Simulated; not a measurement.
What does this script print? It uses an electronic-structure code, Python API.

Script `ase_relax.py`:
```python
"""ASE drives the relaxation of HfPt3."""

import warnings

import dft as az
from ase import Atoms
from ase.calculators.calculator import Calculator, all_changes
from ase.optimize import FIRE
import numpy as np

config = {
    "kgrid": (5, 5, 5),
    "occupations": "Marzari-Vanderbilt",
}


class DFT(Calculator):
    implemented_properties = ["energy", "free_energy", "forces"]

    def calculate(self, atoms=None, properties=("energy",), system_changes=all_changes):
        super().calculate(atoms, properties, system_changes)
        bare = self.atoms.copy()
        bare.set_constraint()
        bare.set_momenta(None)
        job = (
            az.Crystal.from_ase(bare).calculation()
            .functional(az.Functional.LDA)
            .basis(16 * az.Ha)
            .kpoints(*config["kgrid"])
            .occupations(config["occupations"], width=100 * az.meV)
            .forces()
        )
        report = job.run().report
        self.results["free_energy"] = report["lagrangian_ev"]
        self.results["energy"] = report.get("lagrangian_sigma0_ev", report["lagrangian_ev"])
        self.results["forces"] = np.array(report["forces_ev_ang"])


def main() -> None:
    warnings.simplefilter("ignore")
    atoms = Atoms(
        ["Hf", "Pt", "Pt", "Pt"],
        cell=[(4.00245006, 0.0, 0.0), (0.0, 4.00245006, 0.0), (0.0, 0.0, 4.00245006)],
        scaled_positions=[
            (0.0, 0.0, 0.0),
            (0.5, 0.5, 0.0),
            (0.5, 0.0, 0.5),
            (0.0, 0.5, 0.5),
        ],
        pbc=True,
    )
    atoms.rattle(0.04, seed=74)
    atoms.calc = DFT()
    before = atoms.get_potential_energy(), atoms.get_volume()
    optimiser = FIRE(atoms, logfile=None)


    def tell():
        fmax = np.linalg.norm(atoms.get_forces(), axis=1).max()
        print(f"step {optimiser.nsteps:2d}  E = {atoms.get_potential_energy():.5f} eV  fmax = {fmax:.4f}  V = {atoms.get_volume():.3f} A^3")


    optimiser.attach(tell)
    met = optimiser.run(fmax=0.03, steps=20)
    print("threshold met:", bool(met), " energy gained:", round(before[0] - atoms.get_potential_energy(), 5), "eV")
    print("cell lengths and angles:", np.round(atoms.cell.cellpar(), 3))
    print(np.round(atoms.get_scaled_positions(), 4))


if __name__ == "__main__":
    main()
```

```console
$ python ase_relax.py
step  0  E = -52216.17701 eV  fmax = 0.6381  V = 64.118 A^3
step  1  E = -52216.18502 eV  fmax = 0.5497  V = 64.118 A^3
step  2  E = -52216.19687 eV  fmax = 0.3896  V = 64.118 A^3
step  3  E = -52216.20677 eV  fmax = 0.1888  V = 64.118 A^3
step  4  E = -52216.21073 eV  fmax = 0.1519  V = 64.118 A^3
step  5  E = -52216.20933 eV  fmax = 0.2230  V = 64.118 A^3
step  6  E = -52216.20967 eV  fmax = 0.2132  V = 64.118 A^3
step  7  E = -52216.21027 eV  fmax = 0.1941  V = 64.118 A^3
step  8  E = -52216.21105 eV  fmax = 0.1664  V = 64.118 A^3
step  9  E = -52216.21186 eV  fmax = 0.1315  V = 64.118 A^3
step 10  E = -52216.21257 eV  fmax = 0.0935  V = 64.118 A^3
step 11  E = -52216.21306 eV  fmax = 0.0525  V = 64.118 A^3
step 12  E = -52216.21325 eV  fmax = 0.0106  V = 64.118 A^3
threshold met: True  energy gained: 0.03624 eV
cell lengths and angles: [ 4.002  4.002  4.002 90.    90.    90.   ]
[[0.0069 0.0033 0.9987]
 [0.5069 0.5031 0.9987]
 [0.5069 0.0032 0.4989]
 [0.0069 0.5033 0.4984]]
```

What to keep in mind:
- Total energies depend on the potentials; only differences at equal settings carry meaning. A total without «per atom» is that of the whole cell that was run.
- Spin is left out of this run.
- The mesh is modest for a metal, so energies can be off by several to tens of meV an atom and pressures by half a GPa or more; differences at equal mesh fare better.
- Spin-orbit coupling, which matters for elements this heavy, is left out.
- The structure comes from a database of computed cells and needn't be a stable or known phase.
- The script silences warnings, which a real study should read.
- Hardware and time: 3 min on 1 thread of Arm Neoverse V2 (shared host), peak memory 0.53 GiB.
